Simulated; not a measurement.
# LiPd: from pressures at one cell to lattice constants

```cif
data_structure
_symmetry_space_group_name_H-M 'P 1'
_symmetry_Int_Tables_number 1
_cell_length_a 2.7762
_cell_length_b 2.7762
_cell_length_c 4.1062
_cell_angle_alpha 90.000
_cell_angle_beta 90.000
_cell_angle_gamma 120.000
_cell_volume 27.41
loop_
_atom_site_label
_atom_site_type_symbol
_atom_site_fract_x
_atom_site_fract_y
_atom_site_fract_z
_atom_site_occupancy
Li1 Li 0.00000 0.00000 0.00000 1
Pd1 Pd 0.33333 0.66667 0.50000 1
```

The runs use the primitive cell with vectors (2.776, 0.000, 0.000), (-1.388, 2.404, 0.000), (0.000, 0.000, 4.106) Å, to which the k mesh refers.

The conventional cell has a = 2.776 Å, b = 2.776 Å, c = 4.106 Å, α = 90.00°, β = 90.00°, γ = 120.00°. Around Li (atom 1) lie 6 Pd at 2.60 Å and 6 Li at 2.78 Å. Around Pd (atom 2) lie 6 Li at 2.60 Å and 6 Pd at 2.78 Å.

The cell is the one relaxed in the Materials Project (mp-2744), not relaxed further here; entries there can be hypothetical.

Spin polarisation is left out, and whether a magnetic state lies lower isn't shown here.

All-electron LAPW, scalar-relativistic.

Numerical set-up: a Γ-centred 15×15×9 k mesh, Fermi–Dirac smearing of 0.05 eV, basis error target 1 meV/atom, no spin polarisation.

With r²SCAN, a Birch–Murnaghan fit over five volumes gives V0 = 13.70 Å³/atom, B0 = 89.2 GPa and B0′ = 4.98. At the listed cell (13.70 Å³/atom) the functionals give these pressures:

```csv
functional,P (GPa)
r²SCAN,-0.01
LDA,-5.52
PBEsol,-1.83
PBE,2.41
```

**Question.** Taking the stiffness at this cell, B = B0 + B0′P = 89.1 GPa, to hold for all functionals, estimate each one's zero-pressure volume for this shape.

**Answer.** Murnaghan's form from the cell, V0 = V (1 − B0′P/B)^(−1/B0′), gives LDA 12.98, PBEsol 13.44, PBE 14.11 Å³/atom, against 13.70 for r²SCAN; in length, LDA -1.8 %, PBEsol -0.6 %, PBE +1.0 % from r²SCAN. Each functional's own stiffness differs, by 20 to 30 % at times, and the shifts of volume are uncertain by as much.

**Question.** A second PBE run at V/V(cell) = 0.96 gives 6.59 GPa. Use both PBE points to improve its estimate.

**Answer.** The mean modulus over that step is −ΔP/Δln V = 102 GPa. A Murnaghan curve with the same B0′ through both points has B0 = 80 GPa and V0 = 14.09 Å³/atom, which confirms the first estimate of 14.11.

Cost: 9 timed runs behind this (inputs of 2 atoms) needed 34 to 47 s of wall time each (median 41 s), on one thread (processor not recorded). Launch command of the longest: `dft run input.yaml --threads 1 --pin off --max-ram 2048MiB --backend cpu --events-out ev --progress --plain --runs-dir out`. The program was a development build.
